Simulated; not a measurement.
Level of theory: DFT PBE, scalar-relativistic, plane waves, PAW. All cells share a 420 eV cutoff and Γ-centred k meshes spaced at most about 0.3 Å⁻¹ (about 0.25 or finer for metals, 2π included). No spin polarisation.

All energies are static (0 K, no zero-point motion).

Two relaxed structures of Te2Pd3:

A.

```cif
data_structure
_symmetry_space_group_name_H-M 'Pn-3m:1'
_symmetry_Int_Tables_number 224
_cell_length_a 6.1970
_cell_length_b 6.1970
_cell_length_c 6.1970
_cell_angle_alpha 90.000
_cell_angle_beta 90.000
_cell_angle_gamma 90.000
_cell_volume 237.98
loop_
_atom_site_label
_atom_site_type_symbol
_atom_site_symmetry_multiplicity
_atom_site_Wyckoff_symbol
_atom_site_fract_x
_atom_site_fract_y
_atom_site_fract_z
_atom_site_occupancy
Te1 Te 4 b 0.25000 0.25000 0.25000 1
Pd1 Pd 6 d 0.00000 0.50000 0.50000 1
```

B.

```cif
data_structure
_symmetry_space_group_name_H-M 'Cmcm'
_symmetry_Int_Tables_number 63
_cell_length_a 3.9321
_cell_length_b 12.8189
_cell_length_c 8.0094
_cell_angle_alpha 90.000
_cell_angle_beta 90.000
_cell_angle_gamma 90.000
_cell_volume 403.71
loop_
_atom_site_label
_atom_site_type_symbol
_atom_site_symmetry_multiplicity
_atom_site_Wyckoff_symbol
_atom_site_fract_x
_atom_site_fract_y
_atom_site_fract_z
_atom_site_occupancy
Te1 Te 4 a 0.00000 0.00000 0.00000 1
Te2 Te 4 c 0.00000 0.25748 0.75000 1
Pd1 Pd 4 c 0.00000 0.46605 0.75000 1
Pd2 Pd 8 f 0.00000 0.33722 0.06671 1
```

Problem. Which is lower in energy, and by how much?

Solution. B is lower, by 152 meV/atom. A has space group Pn-3m (No. 224), 23.8 Å³/atom and no gap on its mesh; B has space group Cmcm (No. 63), 20.2 Å³/atom and no gap. Counting Te atoms around Pd (those within 1.25 times the shortest such distance or 1.15 times the sum of covalent radii, 1.27 where that leaves under three), A has Pd 4 and B has Pd 5. The denser one is the lower, and pressure would at first widen the difference. In A, Te has 6 Pd at 2.68 Å; Pd has 4 Te at 2.68 Å and 4 Pd at 3.10 Å. In B, Te on a site of symmetry 2/m is surrounded by 8 Pd at 2.84–2.92 Å; Te on a site of symmetry m2m has 7 Pd at 2.67–2.74 Å; around Pd on a site of symmetry m2m lie 1 Te at 2.67 Å, 4 Te at 2.84 Å and 4 Pd at 2.92–3.03 Å; 1 more site not described. Origin: A, invented; B, reached from a Materials Project cell.

These runs have no spin–orbit coupling, which can matter for Te. Cells relaxed within their symmetry can be saddle points.
